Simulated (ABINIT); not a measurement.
Crystal: BaSi2.

```
Ba Si
1.0
     4.06203    0.00000    0.00000
    -2.03101    3.51782    0.00000
     0.00000    0.00000    5.40911
Ba Si
1 2
Cartesian
  0.0000 0.0000 0.0000
  0.0000 2.3452 2.3571
  2.0310 1.1726 3.0520
```

The cell is a database's computed one.

Base run:

* Program: ABINIT 10.8.3 (patched build)
* Functional: WC
* Potentials or basis: JTH PAW PBE v2.0
* Cutoff: 408 eV
* k mesh: 8 × 8 × 5
* Occupations: fermi-dirac, width 0.05 eV
* Spin: no spin polarisation

Its results: band gap on the k mesh none (metal or under the smearing width); pressure -1.9 GPa; largest force 0.052 eV/Å.

The run is repeated on the same cell with these changes: functional from WC to rPW86PBE. What comes out?

Band gap on the k mesh none (metal or under the smearing width); pressure 2.4 GPa; largest force 0.133 eV/Å.

Caveats: this set's barium file shifts pressures by 1.5 GPa and gaps by 0.1 eV against other sets; the PAW data sets were made with another functional, which shifts forces and pressure a little; spin-orbit coupling is left out, which moves the levels of the heavy elements.

Wall times with 3 atoms in the input: WC band structure, 45 s; rPW86PBE band structure, 67 s. They ran on one thread of Intel Xeon 6975P-C (Granite Rapids). Launch command: `abinit run.abi > log 2>&1`. This isn't a like-for-like benchmark. The hosts were shared with other jobs, which can slow a run.
